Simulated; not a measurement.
What moves the field gradients of SiO2?

Cell of run 1: a structure deposited in the COD, taken as it stands.

```cif
data_SiO2
_symmetry_space_group_name_H-M 'P3_121'
_symmetry_Int_Tables_number 152
_cell_length_a 4.7750
_cell_length_b 4.7750
_cell_length_c 5.3046
_cell_angle_alpha 90.000
_cell_angle_beta 90.000
_cell_angle_gamma 120.000
loop_
_atom_site_label
_atom_site_type_symbol
_atom_site_symmetry_multiplicity
_atom_site_Wyckoff_symbol
_atom_site_fract_x
_atom_site_fract_y
_atom_site_fract_z
Si Si 3 b 0.4570 0.0000 0.8333
O O 6 c 0.4080 0.2881 0.7300
```

One atom of each set is listed.

Relaxed positions (PBE, cell held):

Si (0.4551, 0.0000, 0.8333)
O (0.4031, 0.2910, 0.7335)

All runs are DFT with the program (plane waves and PAW, scalar-relativistic unless spin–orbit coupling is named, Γ-centred meshes, Fermi–Dirac smearing where given) in this cell.

Run 1: PBE, atoms as given; 420 eV, 7×7×6 k-points, smearing 0.02 eV.
Run 2: PBE, atoms relaxed; 420 eV, 7×7×6 k-points, smearing 0.02 eV.
Run 3: r2SCAN, at the relaxed atoms; 500 eV, 7×7×6 k-points, smearing 0.02 eV.
Run 4: LDA, at the relaxed atoms; 420 eV, 7×7×6 k-points, smearing 0.02 eV.
Run 5: PBEsol, at the relaxed atoms; 420 eV, 7×7×6 k-points, smearing 0.02 eV.

```
run   Si V_zz (η)   O V_zz (η)
  1  -0.77 (0.76)  8.58 (0.28)
  2             ?            ?
  3  -0.57 (0.54)  8.61 (0.34)
  4  -0.56 (0.55)  8.47 (0.34)
  5  -0.57 (0.56)  8.53 (0.34)
```

V_zz in 10²¹ V/m².

(1) Estimate the row of run 2.

Answers

(1) Si: -0.57 (0.59); O: 8.73 (0.34). It lies nearest to run 3, from whose tensors on these sites it differs by 0.12 at most (largest principal value of the difference, on O). Taken one at a time, the positions of the atoms (as given or relaxed) move the tensors on these sites by up to 0.38 (largest principal value of the change, on O), the functional (between the two that differ most) by 0.26 (O).

The cell is 7 % smaller than that of α-quartz at ambient conditions, so the entry probably stands for a crystal under pressure. In runs 1, 3, 4 the atoms aren't at the calculated equilibrium (largest force 0.43, 0.33, 0.36 eV/Å). The cell isn't the equilibrium one in runs 1, 2 (calculated pressure 11, 6 GPa), and the entry's cell may itself be off.

Timing: 5 timed runs behind this (inputs of 9 atoms) took 3 to 13 s of wall time each (median 3.4 s), on 4 threads of Intel Xeon Platinum 8488C (Sapphire Rapids). Launch command: `dft run input.yaml --threads 4 --pin off --max-ram 8192MiB --backend cpu --events-out ev --progress --plain --runs-dir out`. The hosts were shared, and the program was a development build.
